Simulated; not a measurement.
The following input was run with an electronic-structure code.

```yaml
crystal:
  lattice:
    - [-0.0165234763, 2.7149872229, 2.6829465076]
    - [2.7740374668, -0.0383429386, 2.7047659699]
    - [2.8197947858, 2.7825640043, -0.0841002577]
  atoms:
    - { symbol: "Y", position: [-0.0422621963, 0.0318694196, 0.0184781455] }
    - { symbol: "N", position: [0.7922621963, 0.7181305804, 0.7315218545] }
basis:
  ecutwfc: 420
kpoints:
  mp_grid: { grid: [10, 10, 10] }
hamiltonian:
  xc: pbe
scf:
  occupations: { method: gaussian, width: 0.02 }
output:
  forces: true
  stress: true
  eigenvalues: true
```

Run as
```bash
dft run input.yaml --threads 1 --pin off --max-ram 1331MiB --backend cpu --events-out ev --progress --plain --runs-dir out
```

Method: DFT PBE, scalar-relativistic, plane waves, PAW.

Abridged output:

```
Pseudopotentials: kind: paw
Pseudopotential: Y, paw, valence charge 11, recommended cutoff 420 eV (normal)
Pseudopotential: N, paw, valence charge 5, recommended cutoff 420 eV (normal)
Functional definition: PBE
Crystal: 2 atoms, lattice volume = 42.464 Å³
Basis set: ecut = 420 eV, 853 PW (Γ), exchange–correlation on 54×54×54 points (8 copies of the dense FFT grid, shifted against one another)
Bands: 12, of which v1, the nominal top of the filled ones, is band 8 counted from 1 (7 counted from 0)
Symmetry: 1 space group operations
Space group: P1 (ITA 1), of the structure as read, at distance tolerance 3.5e-5 Å
k-points: 504 of 1000 (time reversal used)
Initial density: superposition of atomic densities (neutral atoms: chi_scale 0, normalization atom), corrected by the library's trained network
Initial wavefunctions: pseudopotential atomic-orbital guess
Functional: x = pbe(κ = 0.804, μ = 0.21951497), c = pbe(β = 0.06672455)
SCF iter   1: F=—  HF=-4235.115339 eV  |F-HF|=—  |Δ(HF+E_count)|=         —  Δρ=2.07e-3  dr2=1.18e-3  ethr=1.77e-3  ⟨swp⟩=6.6  Hψ=32834  notcnv=0
SCF iter   2: F=—  HF=-4235.114881 eV  |F-HF|=—  |Δ(HF+E_count)|=   4.58e-4  Δρ=1.00e-3  dr2=3.36e-4  ethr=7.39e-6  ⟨swp⟩=2.0  Hψ=15625  notcnv=0
SCF iter   3: F=—  HF=-4235.115114 eV  |F-HF|=—  |Δ(HF+E_count)|=   2.33e-4  Δρ=3.32e-4  dr2=4.32e-5  ethr=2.10e-6  ⟨swp⟩=2.0  Hψ=8618  notcnv=0
SCF iter   4: F=—  HF=-4235.115118 eV  |F-HF|=—  |Δ(HF+E_count)|=   3.64e-6  Δρ=9.66e-5  dr2=3.74e-6  ethr=2.70e-7  ⟨swp⟩=2.3  Hψ=7663  notcnv=0
SCF iter   5: F=-4235.115120 eV  HF=-4235.115120 eV  |F-HF|=4.86e-8  |Δ(HF+E_count)|=   1.80e-6  Δρ=1.09e-5  dr2=2.86e-8  ethr=2.34e-8  ⟨swp⟩=2.1  Hψ=7724  notcnv=0
SCF iter   6: F=-4235.115120 eV  HF=-4235.115120 eV  |F-HF|=1.34e-9  |Δ(HF+E_count)|=   6.40e-8  Δρ=2.48e-6  dr2=2.75e-9  ethr=1.79e-10  ⟨swp⟩=2.0  Hψ=21692  notcnv=0
SCF 1 converged in 6 iterations: F = -4235.115120 eV  dr2 = 2.75e-9
SCF converged after 6 iterations
Free energy (F): -4235.115120 eV
Harris-Foulkes:  -4235.115120 eV  (|F-HF|=1.34e-9)
Internal energy: -4235.115120 eV  (E = F + TS)
E sigma→0 (E₀):  -4235.115120 eV
Fermi energy:    7.631104 eV
--- Per-component energies (eV) ---
  E_band       = -126.531206
  E_kinetic    = 430.650930
  E_local      = -879.346460  (includes V_loc(G=0)·N_el)
  E_nonlocal   = 94.979994
  E_hartree    = 286.617594
  E_xc         = -232.971933
  E_vxc        = -274.732788  (∫ρ·V_xc dr)
  E_paw        = -2951.766459  (= ΣΔE_a)
  E_vpaw       = -71.317876  (= ΣTr[D̂ρ^β])
  E_aug_tail   = 0.000093  (compensation charges beyond the density's cutoff)
  E_ewald      = -983.278880
  E_smearing   =  0.000000  (= −TS)
--- Forces (eV/Å), atoms counted from 1 ---
  atom   1  Y     -1.22719522     0.54137186    -0.20253375
  atom   2  N      1.22720864    -0.54139324     0.20252585
--- Stress (GPa, compression-positive) ---
      -12.158595      -1.232900       1.660579
       -1.232900      -9.571566       0.619501
        1.660579       0.619501      -8.824463
  P = ⅓ Tr σ = -10.1849 GPa (-101.849 kbar)
--- Band table (eV; the first three rows and the last of 504) ---
  k-point 0: bands = ["-34.0897", "-14.0749", "-13.9662", "-13.9467", "-4.7537", "5.4079", "5.5112", "6.0850", "8.3587", "11.4135", "11.7826", "13.3303"]
  k-point 1: bands = ["-34.0876", "-14.0799", "-13.9921", "-13.9607", "-4.6844", "5.2726", "5.5798", "6.0897", "8.7157", "11.3286", "11.6676", "13.5579"]
  k-point 2: bands = ["-34.0821", "-14.1115", "-14.0622", "-13.9743", "-4.5082", "5.0499", "5.7859", "6.1047", "9.4638", "11.1843", "11.5880", "13.8411"]
  k-point 503: bands = ["-34.0618", "-14.3686", "-14.1008", "-13.9919", "-4.2141", "5.3137", "5.7503", "6.1955", "10.7811", "11.1598", "12.1937", "13.0754"]
```

The run converged.

Time and hardware: the PBE single point behind this (2 atoms in its input) took 24 s (wall time) on one thread (processor not recorded). The program was a development build.
